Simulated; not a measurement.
# GeAs: response to strain

Aim: deform GeAs (equal xx and yy strain of +1 %) and compute stress, forces and field gradients with LAPW, PAW and all-electron datasets made for the crystal.

Method: DFT LDA, scalar-relativistic.

## (1) The system as given

The structure is tetragonal, space group I4mm (No. 107). The conventional cell has a = 3.715 Å, b = 3.715 Å, c = 5.832 Å, α = 90.00°, β = 90.00°, γ = 90.00°. Ge (site symmetry 4mm) is surrounded by 5 As at 2.41 to 2.67 Å. As (site symmetry 4mm) is surrounded by 5 Ge at 2.41 to 2.67 Å.

Coordinates:

```
CELL_PARAMETERS angstrom
-1.85750 1.85750 2.91600
1.85750 -1.85750 2.91600
1.85750 1.85750 -2.91600
ATOMIC_POSITIONS crystal
Ge 0.00000 0.00000 0.00000
As 0.41400 0.41400 0.00000
```

Atoms are numbered in the order of the input: Ge1, As2.

## (2) The deformed structure

Space group I4mm before, I4mm after.

## (3) LAPW, all electrons

Contents of input.yaml:

```yaml
crystal:
  lattice:
    - [-1.876075, 1.876075, 2.916]
    - [1.876075, -1.876075, 2.916]
    - [1.876075, 1.876075, -2.916]
  atoms:
    - { symbol: Ge, position: [0.0, 0.0, 0.0] }
    - { symbol: As, position: [0.414, 0.414, 0.0] }
kpoints:
  mp_grid: { grid: [14, 14, 14] }
  band_path:
    path:
      - [0.0, 0.0, 0.0]
      - [0.0, 0.0, 0.5]
      - [0.25, 0.25, 0.25]
      - [0.0, 0.5, 0.0]
      - [0.0, 0.0, 0.0]
      - [0.5, 0.5, -0.5]
      - [0.3534821306, 0.6465178694, -0.3534821306]
      - [-0.3534821306, 0.3534821306, 0.3534821306]
      - [0.0, 0.0, 0.0]
    npoints: 5
scf:
  occupations: { method: fermi_dirac, width: 0.05 }
hamiltonian:
  xc: lda
  pseudopotentials: { kind: all_electron, lapw: { basis_error: 0.0005 } }
output:
  forces: true
  stress: true
  eigenvalues: true
```

Command:

```
$ dft run input.yaml --threads 1 --pin off --max-ram 3072MiB --backend cpu --events-out ev --progress --plain --runs-dir out
```

Log, shortened:

```text
LAPW: plane waves up to 9.605 Å⁻¹, error target 5.0e-4 eV per atom; small_component_spin mean_spin; Ge in spheres of 1.212 Å, 22 of its electrons in bands, Dirac shells []; As in spheres of 1.202 Å, 23 of its electrons in bands, Dirac shells []
[...]
Pseudopotentials: kind: all_electron
Pseudopotential: Ge, LAPW, valence charge 22, Koelling and Harmon's equation, gaussian nucleus
Pseudopotential: As, LAPW, valence charge 23, Koelling and Harmon's equation, gaussian nucleus
Functional definition: SPW92
[...]
Crystal: 2 atoms, lattice volume = 41.053 Å³
Basis set: ecut = 351.5022144961125 eV, 601 PW (Γ), FFT grids on a1+a3, a2+a3, a3, exchange–correlation at level 2
Bands: 27, of which v1, the nominal top of the filled ones, is band 23 counted from 1 (22 counted from 0)
Symmetry: 8 space group operations
Space group: I4mm (ITA 107), of the structure as read, at distance tolerance 3.4e-5 Å
k-points: 244 of 2744 (time reversal used)
[...]
SCF iter   1: F=—  HF=-118478.686103 eV  |F-HF|=—  |Δ(HF+E_count)|=         —  Δρ=2.08e-2  dr2=1.68e-1  ethr=3.71e-4  ⟨swp⟩=2.8  Hψ=40985  notcnv=0
[...]
the basis was enlarged: its passes take 59.0 KiB over the memory plan, 1 of 1 planned eigensolver slots
[...]
SCF iter   9: F=-118478.631635 eV  HF=-118478.631635 eV  |F-HF|=7.90e-9  |Δ(HF+E_count)|=   1.80e-7  Δρ=1.20e-5  dr2=6.15e-8  ethr=1.25e-9  ⟨swp⟩=2.0  Hψ=18457  notcnv=0
[...]
NSCF: frozen V_eff on 41 k-points
SCF converged after 9 iterations
Free energy (F): -118478.631635 eV
[...]
E sigma→0 (E₀):  -118478.629028 eV
Entropy (-TS):   -0.005213 eV (-2.606 meV/atom)
Fermi energy:    11.041996 eV
[...]
--- Forces (eV/Å), atoms counted from 1 ---
  atom   1  Ge    -0.00000000    -0.00000000    -0.60550648
  atom   2  As     0.00000000    -0.00000000     0.60550619
[...]
--- Stress (GPa, compression-positive) ---
       -6.146612       0.000000      -0.000000
        0.000000      -6.146612      -0.000000
       -0.000000      -0.000000       2.925140
  P = ⅓ Tr σ = -3.1227 GPa (-31.227 kbar)
--- Band table (eV; the first three rows and the last of 244) ---
[...]
```

Wall time 66 s (1 thread of Intel Xeon 6975P-C (Granite Rapids), shared host); peak memory 0.83 GiB.

In short: pressure -3.12 GPa; no gap; largest force 0.606 eV/Å.

## (4) PAW on the default files

Contents of input.yaml:

```yaml
crystal:
  lattice:
    - [-1.876075, 1.876075, 2.916]
    - [1.876075, -1.876075, 2.916]
    - [1.876075, 1.876075, -2.916]
  atoms:
    - { symbol: Ge, position: [0.0, 0.0, 0.0] }
    - { symbol: As, position: [0.414, 0.414, 0.0] }
kpoints:
  mp_grid: { grid: [14, 14, 14] }
scf:
  occupations: { method: fermi_dirac, width: 0.05 }
hamiltonian:
  xc: lda
  pseudopotentials: { kind: paw }
output:
  forces: true
  stress: true
  eigenvalues: true
  efg: { contact_densities: true }
  write_density: true
  write_potential: true
  elf: true
  volumetric_format: npy
```

Command:

```
$ dft run input.yaml --threads 1 --pin off --max-ram 3072MiB --backend cpu --events-out ev --progress --plain --runs-dir out
```

Log, shortened:

```text
[...]
Pseudopotentials: kind: paw
Pseudopotential: Ge, paw, valence charge 14, recommended cutoff 420 eV (normal)
Pseudopotential: As, paw, valence charge 15, recommended cutoff 420 eV (normal)
[... 1 set-up line as earlier in the session ...]
[...]
Crystal: 2 atoms, lattice volume = 41.053 Å³
Basis set: ecut = 420 eV, 797 PW (Γ)
Bands: 19, of which v1, the nominal top of the filled ones, is band 15 counted from 1 (14 counted from 0)
[... 2 set-up lines as earlier in the session ...]
k-points: 244 of 2744 (time reversal used)
[...]
SCF iter   1: F=—  HF=-8989.286169 eV  |F-HF|=—  |Δ(HF+E_count)|=         —  Δρ=4.51e-3  dr2=4.32e-3  ethr=1.77e-3  ⟨swp⟩=5.8  Hψ=22109  notcnv=0
[...]
  atom   1  Ge    -0.00000000     0.00000000    -0.60402797
  atom   2  As     0.00000000     0.00000000     0.60402707
[...]
--- Stress (GPa, compression-positive) ---
       -6.169214       0.000000      -0.000000
        0.000000      -6.169214      -0.000000
       -0.000000      -0.000000       2.896215
  P = ⅓ Tr σ = -3.1474 GPa (-31.474 kbar)
--- PAW observables at the nuclei: V_zz in 10²¹ V/m², potentials from the cell's mean, atoms counted from 1 ---
  atom   1  Ge V_zz =    -6.935920   η = 0.0000   by run symmetry: allowed
            electrostatic potential = -4322.883029 V   contact ρ = 209231.548402 e/Å³
  atom   2  As V_zz =    -7.105593   η = 0.0000   by run symmetry: allowed
            electrostatic potential = -4515.968407 V   contact ρ = 234365.859772 e/Å³
--- Band table (eV; the first three rows and the last of 244) ---
  k-point 0: bands = ["-25.7604", "-25.7571", "-25.7401", "-25.7366", "-25.7366", "-14.7424", "-14.7397", "-14.7318", "-14.7185", "-14.7185", "-3.9126", "7.1351", "9.0417", "9.1056", "9.1056", "14.1327", "14.2027", "14.2027", "16.1836"]
[...]
```

Wall time 11 s (1 thread of Intel Xeon 6975P-C (Granite Rapids), shared host); peak memory 0.52 GiB.

In short: pressure -3.15 GPa; no gap; largest force 0.604 eV/Å; Vzz Ge1 -6.94 (η = 0.00), As2 -7.11 (η = 0.00) (10²¹ V/m²).

The fields are shown in the conventional cell of this run's space group, carried over from its grid by interpolation.

Density in a lattice plane of the grid's cell (edges 3.75 and 5.83 Å, at 0.000 of the third edge), which holds Ge and As.

Ten even steps from ' ' (0.04 e/Å³) to '@' (56.44 e/Å³):
```
==::                          ::
                                
                                
                                
                                
                                
                                
                                
                                
..                              
==::..                      ..::
++--..                      ..--
::..                          ..
                                
                                
                                
                                
                                
==::                          ::
@@++..                      ..++
```
Columns run along the first of these edges and rows up along the second, over one cell in 16 and 20 even steps from the bottom left corner. Atoms in the plane (fractional): Ge at (0.00, 0.00), As at (0.00, 0.41).

ELF in the same plane.

Ten even steps from ' ' (0.02) to '@' (0.73):
```
    ::==++++--......--++++==::  
----++++**++::......::++**++++--
********++--....  ....--++******
******++--....      ....--++****
----::....              ....::--
........                  ......
++++==--::..          ..::--==++
%%%%%%##++--..      ..--++##%%%%
@@@@@@%%##++::..  ..::++##%%@@@@
****%%@@%%##--......--##%%@@%%**
----++%%%%##==......==##%%%%++--
==::==##%%**==......==**%%##==::
--==**%%##**--..  ..--**##%%**==
%%%%%%%%##++::      ::++##%%%%%%
@@@@@@%%**--..      ..--**%%@@@@
@@@@@@##++::..      ..::++##@@@@
******++==::..      ..::==++****
::--======--..      ..--======--
    ::======::..  ..::======::  
==  ..==++==--......--==++==..  
```
Columns run along the first of these edges and rows up along the second, over one cell in 16 and 20 even steps from the bottom left corner. Atoms in the plane (fractional): Ge at (0.00, 0.00), As at (0.00, 0.41).

Both are smooth fields of the valence electrons: close to the nuclei they are not physical.

The highest ELF values outside the cores: 0.76 on the As–Ge line, 1.1 Å from As; 0.70 beside As, off the lines to its neighbours, 0.9 Å from As; 0.48 beside Ge, off the lines to its neighbours, 1.2 Å from Ge.

## (5) Datasets made for this crystal

Changes to input.yaml since step 4:

```diff
@@ -14,3 +14,3 @@
   xc: lda
-  pseudopotentials: { kind: paw }
+  pseudopotentials: { kind: all_electron, datasets: crystal }
 output:
@@ -20,5 +20 @@
   efg: { contact_densities: true }
-  write_density: true
-  write_potential: true
-  elf: true
-  volumetric_format: npy
```

Command:

```
$ dft run input.yaml --threads 1 --pin off --max-ram 3072MiB --backend cpu --events-out ev --progress --plain --runs-dir out
```

Log, shortened:

```text
[...]
[... 1 set-up line as earlier in the session ...]
Pseudopotential: Ge, paw, valence charge 14, recommended cutoff 180 eV (normal), Koelling and Harmon's equation, gaussian nucleus
Pseudopotential: As, paw, valence charge 15, recommended cutoff 180 eV (normal), Koelling and Harmon's equation, gaussian nucleus
[... 1 set-up line as earlier in the session ...]
[...]
Crystal: 2 atoms, lattice volume = 41.053 Å³
Basis set: ecut = 180 eV, 231 PW (Γ)
Bands: 9, of which v1, the nominal top of the filled ones, is band 5 counted from 1 (4 counted from 0)
[... 2 set-up lines as earlier in the session ...]
k-points: 244 of 2744 (time reversal used)
[...]
SCF iter   1: F=—  HF=-118478.707842 eV  |F-HF|=—  |Δ(HF+E_count)|=         —  Δρ=2.31e-2  dr2=2.03e-1  ethr=2.42e-3  ⟨swp⟩=3.8  Hψ=15475  notcnv=0
[...]
--- Forces (eV/Å), atoms counted from 1 ---
  atom   1  Ge    -0.00000000    -0.00000000    -0.60569307
  atom   2  As     0.00000000     0.00000000     0.60569977
[...]
--- Stress (GPa, compression-positive) ---
       -6.148479       0.000000      -0.000000
        0.000000      -6.148479       0.000000
       -0.000000       0.000000       2.924027
  P = ⅓ Tr σ = -3.1243 GPa (-31.243 kbar)
  It holds what live shells' own plane waves past their cutoff add
--- PAW observables at the nuclei: V_zz in 10²¹ V/m², potentials from the cell's mean, atoms counted from 1 ---
  atom   1  Ge V_zz =    -6.964745   η = 0.0000   by run symmetry: allowed
            electrostatic potential = -4319.416554 V   contact ρ = 209297.959725 e/Å³
  atom   2  As V_zz =    -7.148153   η = 0.0000   by run symmetry: allowed
            electrostatic potential = -4512.458303 V   contact ρ = 234433.019866 e/Å³
--- Band table (eV; the first three rows and the last of 244) ---
  k-point 0: bands = ["-2.7892", "8.2570", "10.1654", "10.2296", "10.2296", "15.2562", "15.3270"]
[...]
```

Wall time 12 s (1 thread of Intel Xeon 6975P-C (Granite Rapids), shared host); peak memory 0.61 GiB.

This run gives: pressure -3.12 GPa; no gap; largest force 0.606 eV/Å; Vzz Ge1 -6.96 (η = 0.00), As2 -7.15 (η = 0.00) (10²¹ V/m²).

## (6) Stress and forces compared

Stress (GPa, compression positive):

```
          method     xx     yy    zz    yz    xz    xy
            LAPW  -6.15  -6.15  2.93  0.00  0.00  0.00
             PAW  -6.17  -6.17  2.90  0.00  0.00  0.00
crystal datasets  -6.15  -6.15  2.92  0.00  0.00  0.00
```

Forces (eV/Å):

| atom | LAPW x | LAPW y | LAPW z | PAW x | PAW y | PAW z | crystal datasets x | crystal datasets y | crystal datasets z |
| --- | --- | --- | --- | --- | --- | --- | --- | --- | --- |
| Ge1 | 0.000 | 0.000 | -0.606 | 0.000 | 0.000 | -0.604 | 0.000 | 0.000 | -0.606 |
| As2 | 0.000 | 0.000 | 0.606 | 0.000 | 0.000 | 0.604 | 0.000 | 0.000 | 0.606 |

| method | pressure (GPa) | largest force (eV/Å) | Vzz Ge1 (10²¹ V/m²) | Vzz As2 (10²¹ V/m²) | SCF cycles, all passes |
| --- | --- | --- | --- | --- | --- |
| LAPW | -3.12 | 0.606 | – | – | 9 |
| PAW | -3.15 | 0.604 | -6.94 | -7.11 | 7 |
| crystal datasets | -3.12 | 0.606 | -6.96 | -7.15 | 8 |

## (7) What came out

| quantity | value |
| --- | --- |
| pressure | LAPW -3.12, PAW -3.15, crystal datasets -3.12 GPa |
| largest shear or deviatoric stress (LAPW) | 6.05 GPa |

**Reading.** The largest part of the stress beyond the pressure is 6.05 GPa in size, in the zz component; the atoms are carried along and not relaxed. No run of the undeformed cell stands beside it, so the pressure holds what the given cell had before the change. Crystal datasets: stress within 0.01 GPa of LAPW, forces within 1 meV/Å.
